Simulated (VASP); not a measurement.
SbAs:

```
Sb As
1.0
     2.02969    1.17184    3.50117
    -2.02969    1.17184    3.50117
     0.00000   -2.34368    3.50117
Sb As
1 1
Cartesian
  0.0000 0.0000 2.4628
  0.0000 0.0000 8.0407
```

The cell is a database's computed one.

| Quantity | Value |
| --- | --- |
| Program | VASP 6.6.1 |
| Task | relaxation of cell and atoms |
| Functional | HSE06 |
| Potentials or basis | VASP PAW PBE potentials, release 64 (Sb, As) |
| Cutoff | 520 eV |
| k mesh | 6 × 6 × 5 |
| Occupations | gaussian, width 0.03 eV |
| Spin | no spin polarisation |

At the start: pressure -0.4 GPa; volume 24.98 Å³/atom.

**Question.** Where does the relaxation end?

**Answer.** Over 13 steps the energy falls by 13.7 meV/atom and the volume is 25.81 Å³/atom (+3.3 %); space group R3m (No. 160, to 0.05 Å).

The path:
```csv
step,energy change (eV),largest force (eV/Å),pressure (GPa),volume (Å³)
1,0.0000,0.4196,-0.42,49.96
2,-0.0122,0.1401,1.08,49.49
3,-0.0127,0.0682,1.44,49.38
4,-0.0212,0.0075,0.75,50.27
5,-0.0241,0.1149,0.11,51.39
6,-0.0263,0.0209,-0.18,51.62
7,-0.0266,0.0535,-0.41,51.79
8,-0.0271,0.0251,0.18,51.42
9,-0.0272,0.0349,0.00,51.54
10,-0.0272,0.0356,-0.01,51.55
11,-0.0273,0.0091,0.04,51.55
12,-0.0273,0.0022,0.06,51.55
13,-0.0273,0.0038,0.00,51.62
```

Final structure:
```yaml
crystal:
  lattice:
    - [2.01695, 1.16449, 3.66280]
    - [-2.01695, 1.16449, 3.66280]
    - [0.00000, -2.32897, 3.66280]
  atoms:
    - { symbol: Sb, position: [0.22940, 0.22940, 0.22940] }
    - { symbol: As, position: [0.77060, 0.77060, 0.77060] }
```

Caveat: the k mesh is coarse (spacing up to 0.38 Å⁻¹), so the values aren't converged, least of all with exact exchange; the PAW data sets were made with another functional, which shifts forces and pressure a little.

Time and hardware: the HSE06 cell relaxation behind this (2 atoms in its input) needed 36 min of wall time on 4 MPI ranks of AMD EPYC 9R45 (Zen 5). Command: `mpirun -np 4 vasp_std > vasp.out`. The host was shared, so the time is rough.
